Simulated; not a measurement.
Something may be wrong with this calculation of ZrH2.

input.yaml

```yaml
crystal:
  lattice:
    - [0.0, 2.409225, 2.409225]
    - [2.409225, 0.0, 2.409225]
    - [2.409225, 2.409225, 0.0]
  atoms:
    - { symbol: Zr, position: [0.0, 0.0, 0.0] }
    - { symbol: H, position: [0.25, 0.25, 0.25] }
    - { symbol: H, position: [0.75, 0.75, 0.75] }
hamiltonian:
  xc: pbe
  pseudopotentials: { kind: paw }
kpoints:
  mp_grid: { grid: [10, 10, 10] }
scf:
  occupations: { method: fermi_dirac, width: 0.05 }
  max_iter: 2.5
output:
  forces: true
  stress: true
  eigenvalues: true
relax:
  f_tol: 0.01
  max_steps: 40
  cell: { stress_tol: 0.05 }
```

Potentials or basis: built-in PAW.

Run with:

```console
$ dft run input.yaml --threads 2 --pin off --max-ram 5632MiB --backend cpu --events-out ev --progress --plain --runs-dir out
```

Output:

```text
Error: YAML parse error: error: line 17 column 13: invalid u64
  --> <input>:17:13
   |
15 | scf:
16 |   occupations: { method: fermi_dirac, width: 0.05 }
17 |   max_iter: 2.5
   |             ^ invalid u64
18 | output:
19 |   forces: true
   |
```

Task: How did it end, and where is the flaw?

Result: The input was rejected before any iteration. The input holds a flaw that was put in on purpose: a value of the wrong type.

Run time: the PBE cell relaxation behind this (3 atoms in its input) lasted 0.03 s of wall time on 2 threads of Arm Neoverse V1. The host was shared, and the program was a development build.
